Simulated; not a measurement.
The cell is the one relaxed in the Materials Project (mp-1486), not relaxed further here; entries there can be hypothetical.

An input for ZnNi: DFT, PBEsol, all-electron LAPW, scalar-relativistic.

Command: `dft run input.yaml --threads 1 --pin off --max-ram 2048MiB --backend cpu --events-out ev --progress --plain --runs-dir out` The run took 18 s on 1 thread of AMD EPYC 7R43 64-Core Processor (Zen 3), on a shared host, peak memory 0.44 GiB.

```yaml
crystal:
  lattice:
    - [2.889128, 0.0, 0.0]
    - [0.0, 2.889128, 0.0]
    - [0.0, 0.0, 2.889128]
  atoms:
    - { symbol: Zn, position: [0.5, 0.5, 0.5] }
    - { symbol: Ni, position: [0.0, 0.0, 0.0] }
kpoints:
  mp_grid: { grid: [13, 13, 13] }
  band_path:
    path:
      - [0.0, 0.0, 0.0]
      - [0.0, 0.5, 0.0]
      - [0.5, 0.5, 0.0]
      - [0.0, 0.0, 0.0]
      - [0.5, 0.5, 0.5]
      - [0.0, 0.5, 0.0]
      - [0.5, 0.5, 0.5]
      - [0.5, 0.5, 0.0]
    npoints: 5
scf:
  occupations: { method: fermi_dirac, width: 0.08 }
hamiltonian:
  xc: pbesol
  pseudopotentials: { kind: all_electron, lapw: { basis_error: 0.001 } }
output:
  forces: true
  stress: true
  eigenvalues: true
```

Set-up and iterations as logged by the program (the results part is left out, to be predicted):

```
LAPW: plane waves up to 8.983 Å⁻¹, error target 1.0e-3 eV per atom; small_component_spin mean_spin; Ni in spheres of 1.249 Å, 18 of its electrons in bands, Dirac shells []; Zn in spheres of 1.253 Å, 20 of its electrons in bands, Dirac shells []
Engine: dft
Pseudopotentials: kind: all_electron
Pseudopotential: Zn, LAPW, valence charge 20, Koelling and Harmon's equation, gaussian nucleus
Pseudopotential: Ni, LAPW, valence charge 18, Koelling and Harmon's equation, gaussian nucleus
Functional definition: PBEsol
  exchange = pbesol_x
  correlation = pbesol_c
Crystal: 2 atoms, lattice volume = 24.116 Å³
Basis set: ecut = 307.4369843355487 eV, 305 PW (Γ), exchange–correlation at level 2
Bands: 23, of which v1, the nominal top of the filled ones, is band 19 counted from 1 (18 counted from 0)
Symmetry: 48 space group operations
Space group: Pm-3m (ITA 221), of the structure as read, at distance tolerance 2.9e-5 Å
k-points: 84 of 2197
Non-local potential: Zn, projectors of the file, none
Non-local potential: Ni, projectors of the file, none
Initial density: superposition of atomic densities (chi_scale 0.1, normalization cell, long waves kept (reshape's long-wave potential 0.00 eV rms))
Initial wavefunctions: plane waves of lowest kinetic energy (no species holds an atomic orbital)
Functional: x = pbesol(κ = 0.804, μ = 0.12345679012345678), c = pbesol(β = 0.046)
iter 1 solved again at ethr=6.00e-3 eV; its pass at ethr=1.00e-1 eV (dr2=2.28e0 eV) is discarded
SCF iter   1: F=—  HF=-90185.098667 eV  |F-HF|=—  |Δ(HF+E_count)|=         —  Δρ=7.75e-2  dr2=2.28e0  ethr=6.00e-3  ⟨swp⟩=2.0  Hψ=12340  notcnv=0
SCF iter   2: F=—  HF=-90189.511331 eV  |F-HF|=—  |Δ(HF+E_count)|=    4.41e0  Δρ=1.12e-1  dr2=3.63e0  ethr=6.00e-3  ⟨swp⟩=3.0  Hψ=6362  notcnv=0  recentre
SCF iter   3: F=—  HF=-90183.673146 eV  |F-HF|=—  |Δ(HF+E_count)|=    5.84e0  Δρ=2.52e-2  dr2=2.52e-1  ethr=6.00e-3  ⟨swp⟩=2.6  Hψ=5927  notcnv=0
iter 4 solved again at ethr=4.23e-5 eV; its pass at ethr=6.62e-4 eV (dr2=1.61e-2 eV) is discarded
SCF iter   4: F=—  HF=-90183.558456 eV  |F-HF|=—  |Δ(HF+E_count)|=   1.15e-1  Δρ=7.13e-3  dr2=1.61e-2  ethr=4.23e-5  ⟨swp⟩=2.0  Hψ=9821  notcnv=0
SCF iter   5: F=—  HF=-90183.540831 eV  |F-HF|=—  |Δ(HF+E_count)|=   1.76e-2  Δρ=2.15e-3  dr2=5.74e-4  ethr=4.23e-5  ⟨swp⟩=2.0  Hψ=5550  notcnv=0
SCF iter   6: F=—  HF=-90183.539494 eV  |F-HF|=—  |Δ(HF+E_count)|=   1.34e-3  Δρ=8.14e-4  dr2=9.01e-5  ethr=1.51e-6  ⟨swp⟩=2.0  Hψ=5545  notcnv=0
SCF iter   7: F=—  HF=-90183.539410 eV  |F-HF|=—  |Δ(HF+E_count)|=   8.38e-5  Δρ=4.89e-5  dr2=5.44e-7  ethr=2.37e-7  ⟨swp⟩=2.0  Hψ=5543  notcnv=0
SCF iter   8: F=—  HF=-90183.539408 eV  |F-HF|=—  |Δ(HF+E_count)|=   2.08e-6  Δρ=9.76e-6  dr2=1.29e-8  ethr=1.43e-9  ⟨swp⟩=3.0  Hψ=5791  notcnv=0
SCF iter   9: F=-90183.539408 eV  HF=-90183.539408 eV  |F-HF|=4.18e-9  |Δ(HF+E_count)|=   1.30e-9  Δρ=1.36e-6  dr2=5.83e-10  ethr=3.41e-11  ⟨swp⟩=2.6  Hψ=5610  notcnv=0
```

Spin polarisation is left out, and whether a magnetic state lies lower isn't shown here.

Problem. What pressure will this run report?

Solution. -7.53 GPa (positive in compression).

Problem. Is there a band gap?

Solution. none: bands cross the Fermi level, a metal.
